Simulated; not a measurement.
# One run on GdMg (Pm-3m): anisotropy by the force theorem

Computed with DFT, PBE, all-electron PAW with datasets made for the crystal, scalar-relativistic.

Command: `dft run input.yaml --threads 2 --pin off --max-ram 4096MiB --backend cpu --events-out ev --progress --plain --runs-dir out`

```yaml
crystal:
  lattice:
    - [3.824, 0.0, 0.0]
    - [0.0, 3.824, 0.0]
    - [0.0, 0.0, 3.824]
  atoms:
    - { symbol: Gd, position: [0.0, 0.0, 0.0], spin: 7.2 }
    - { symbol: Mg, position: [0.5, 0.5, 0.5] }
magnetization:
  spin_polarized: true
kpoints:
  mp_grid: { grid: [8, 8, 8] }
scf:
  occupations: { method: fermi_dirac, width: 0.1 }
hamiltonian:
  xc: pbe
  pseudopotentials: { kind: all_electron, datasets: crystal }
output:
  eigenvalues: false
  eigenstates:
    nscf_kmesh: { grid: [12, 12, 12] }
    top_band: c42
    magnetocrystalline_anisotropy:
      directions:
        - [0.0, 0.0, 1.0]
        - [0.57735027, 0.57735027, 0.57735027]
        - [0.70710678, 0.70710678, 0.0]
```

Output:

```
settings of this run that can trade accuracy for cost: output.eigenvalues: false. Do not mix this run's numbers with those of runs without the same settings; the input reference describes each key
hamiltonian.pseudopotentials.datasets: crystal makes datasets for this crystal and solves the spheres of its atoms anew in each pass: cutoff 290.0 eV, the density's 1160.0 eV; for an error of 0.50 meV an atom under PBE, 1.0 meV for the cell; an energy difference from a run of another recipe may be off by several times the error for the cell, under r2SCAN by more, where some 0.1 meV an atom stays a …
band count auto-derived: 23 (N_el = 28.0; filled up to band 14; 22 by the electrons, moments and atoms)
Engine: dft
Pseudopotentials: kind: all_electron
Pseudopotential: Gd, paw, valence charge 18, recommended cutoff 290 eV (normal), crystal/all_electron/pbe/scalar/gaussian/Gd, Koelling and Harmon's equation, gaussian nucleus
Pseudopotential: Mg, paw, valence charge 10, recommended cutoff 290 eV (normal), crystal/all_electron/pbe/scalar/gaussian/Mg, Koelling and Harmon's equation, gaussian nucleus
Functional definition: PBE
  parameter kappa = 0.804
  parameter beta = 0.06672455060314922
  exchange = pbe_x(kappa = kappa, mu = beta*pi^2/3)
  correlation = pbe_c(beta = beta)
a search for the magnetic state begins, with frozen cores and fixed partial waves. It gives no result and prints no iterations
the search for the magnetic state of this step took 10 SCF iterations with frozen cores. It stayed in its first state, in which the spheres begin
Crystal: 2 atoms, lattice volume = 55.918 Å³
Basis set: ecut = 290 eV, 619 PW (Γ), exchange–correlation on 48×48×48 points (8 copies of the dense FFT grid, shifted against one another)
Bands: 23, of which v1, the nominal top of the filled ones, is band 14 counted from 1 (13 counted from 0)
Symmetry: 48 space group operations
Space group: Pm-3m (ITA 221), of the structure as read, at distance tolerance 3.8e-5 Å
Magnetic group: BNS 221.92 (UNI 1594), of the structure as read, at distance tolerance 3.8e-5 Å
k-points: 35 of 512
Non-local potential: Gd, projectors of the file, l = 0: 2, l = 1: 2, l = 2: 1, l = 3: 2
Non-local potential: Mg, projectors of the file, l = 0: 3, l = 1: 3
PAW form: soft (Blöchl's): semilocal exchange-correlation on the pseudo side does not see the compensation charge
PAW one-centre angular grid: Gd, 590 points (default); XC on its mesh's 1837 points in the sphere
PAW one-centre angular grid: Mg, 110 points (default); XC on its mesh's 2015 points in the sphere
Initial density: read from a saved state, or passed on in memory by an earlier SCF of this step, an earlier step, the calling program or the single point that the run made first
Starting moments: Σ|m| = 7.2 μB on 1 of 2 sites; this step starts from the density that it was given
Initial wavefunctions: pseudopotential atomic-orbital guess
Functional: x = pbe(κ = 0.804, μ = 0.2195149727645171), c = pbe(β = 0.06672455060314922)
iter 1 solved again at ethr=1.04e-4 eV; its pass at ethr=1.00e-1 eV (dr2=2.92e-2 eV) is discarded
SCF iter   1: F=—  HF=-312144.917203 eV  |F-HF|=—  |Δ(HF+E_count)|=         —  Δρ=5.93e-3 (↑2.60e-3 ↓5.93e-3)  dr2=2.03e-2  dr2_m=7.51e-3  M=7.473 μB ∫|m|=7.476 μB  β_m=0.30  ethr=1.04e-4  ⟨swp⟩=4.7  Hψ=9932  notcnv=0
preconditioner: auto → Kerker (q_TF=auto, 2.431 Å⁻¹)  [metal: Δε(μ)=0.029 eV  Ē_g=5.706 eV  σ=0.100 eV  W_gap=0.07  n_scr=18 (ndim 8)  ℏωp=17.2 eV  f_vac=0.000  D(μ)=2.99/eV (n_scr^D=26)]
[...]
Absolute magnetization: 7.5301 μB (∫|ρ↑−ρ↓|)
Spin contamination: 0.0120 ħ² per cell (⟨S²⟩ above its minimum at these occupations)
Per-site moments (μB) at R_I (Å): [(7.161505363485471, 1.3660684719295735), (0.033052400343269665, 1.3660684719295735)]
Free energy (F): -312144.914686 eV
Harris-Foulkes:  -312144.914686 eV  (|F-HF|=3.09e-9)
Internal energy: -312144.826132 eV  (E = F + TS)
E sigma→0 (E₀):  -312144.870409 eV
Entropy (-TS):   -0.088554 eV (-44.277 meV/atom)
Past the cutoff: waves up to 1.5 times it would add -0.000305 eV an atom, which no energy here includes
By the cutoff:   a pressure is off by up to 0.014 GPa (6 times that energy over an atom's volume, and 0.004 GPa: a bound that held against runs at twice the plane waves)
Past the cutoffs: a stress includes -0.0003 GPa for waves and charges beyond them
In the spheres:  the bands' charges fall short by 9.6e-7 e at most (sound up to 1e-3)
Fermi energy:    10.506419 eV
--- Per-component energies (eV) ---
  E_band       = -366.248657
  E_kinetic    = 259.385627
  E_local      = -2447.764096  (includes V_loc(G=0)·N_el)
  E_nonlocal   = -738.357325
  E_hartree    = 1177.054470
  E_xc         = -131.611898
  E_vxc        = -170.885594  (∫ρ·V_xc dr)
  E_paw        = -315548.955215  (= ΣΔE_a)
  E_vpaw       = -7716.749161  (= ΣTr[D̂ρ^β])
  E_ewald      = -2808.591882
  E_smearing   = -0.088554  (= −TS)
  E_closure    = 8094.014186  (closes the sum)
  Σ components = -312144.914686   (vs F -312144.914686, Δ=0.00e0)
  The terms above E_closure are by the made datasets' own strengths, without shells solved beside the bands.
--- Band table (eV; the first three rows and the last of 70) ---
  k-point 0 ↑: bands = ["-64.8532", "-34.6989", "-31.6100", "-31.6100", "-31.6100", "-12.0396", "-12.0396", "-12.0396", "4.7262", "5.8984", "5.8984", "5.8984", "5.9085", "5.9085", "5.9085", "5.9187", "9.8010", "9.8010", "13.9313", "13.9313"]
  k-point 1 ↑: bands = ["-64.8532", "-34.6975", "-31.6102", "-31.6100", "-31.6100", "-12.0734", "-12.0368", "-12.0368", "4.9326", "5.8901", "5.9006", "5.9006", "5.9047", "5.9119", "5.9119", "5.9172", "9.8185", "9.8926", "13.3160", "13.3160"]
  k-point 2 ↑: bands = ["-64.8531", "-34.6941", "-31.6108", "-31.6099", "-31.6099", "-12.1539", "-12.0300", "-12.0300", "5.5174", "5.8737", "5.8956", "5.9032", "5.9032", "5.9134", "5.9233", "5.9233", "9.5684", "10.1347", "12.5142", "12.5142"]
  k-point 34 ↓: bands = ["-64.8535", "-31.6123", "-31.6123", "-31.6123", "-31.5140", "-9.8840", "-9.8840", "-9.8840", "9.4426", "9.4426", "9.4426", "10.6592", "11.0932", "11.0932", "11.0932", "11.1307", "11.1307", "11.1307", "12.8346", "14.8964"]
settings of this run that can trade accuracy for cost: output.eigenvalues: false. Do not mix this run's numbers with those of runs without the same settings; the input reference describes each key
```

magnetocrystalline_anisotropy.tsv:

```
# direction_x	direction_y	direction_z	energy_mev	energy_tetrahedra_mev	beyond_first_order_mev	atom_0_mev	atom_1_mev	spread_mev	spread_tetrahedra_mev	orbital_0_along_direction_mub	orbital_1_along_direction_mub
# format = dft-magnetocrystalline-anisotropy/3
# nscf_kmesh_grid = 12 12 12
# nscf_kmesh_shift = 0 0 0
# n_bands = 56
# occupation_method = fermi_dirac
# smearing_width_ev = 0.1
# xc_rung = gga
# a1_ang = 3.824 0 0
# a2_ang = 0 3.824 0
# a3_ang = 0 0 3.824
# atom = 0 Gd 0 0 0
# atom = 1 Mg 0.5 0.5 0.5
# kernel_functional = own
# kernel_scale = 1.0264
# goldstone_residual = 0.017764
# bands_end_over_fermi_ev = 35.689
# easy_direction_run = 1
# easy_direction_tetrahedra = 1
0	0	1	0	0	0.0514	0	0	0	0	0.24067	-0.0010584
0.57735	0.57735	0.57735	-0.19279	-0.10951	0.053542	-0.35036	0.00010953	0.1855	0.61141	0.24631	-0.0010374
0.70711	0.70711	0	-0.13883	-0.083817	0.052636	-0.24668	5.2105e-05	0.27871	0.92786	0.24469	-0.0010394
```

Site moments (μB): Gd1 7.16, Mg2 0.03. Cell moment 7.53 μB.

The spread over coarser sub-meshes exceeds the differences between directions, so this mesh may not resolve the easy direction.

The magnetic group in the log treats spin as a scalar label, without spin–orbit coupling.

Without U a semilocal functional puts the f levels too near the Fermi level, which can change moments and the order of magnetic states; site and cell moments are spin moments. With open f shells a run can end in a state that isn't the lowest. The program couldn't verify every level among the many empty bands that the force theorem sums over. None of this fixes the real material's magnetic order: only patterns that fit the cell were computed, at zero temperature, with a functional that can overstate moments.

It took 72 s on 2 threads of Intel(R) Xeon(R) Platinum 8259CL CPU @ 2.50GHz (Skylake/Cascade Lake) (shared host), peak memory 0.98 GiB.
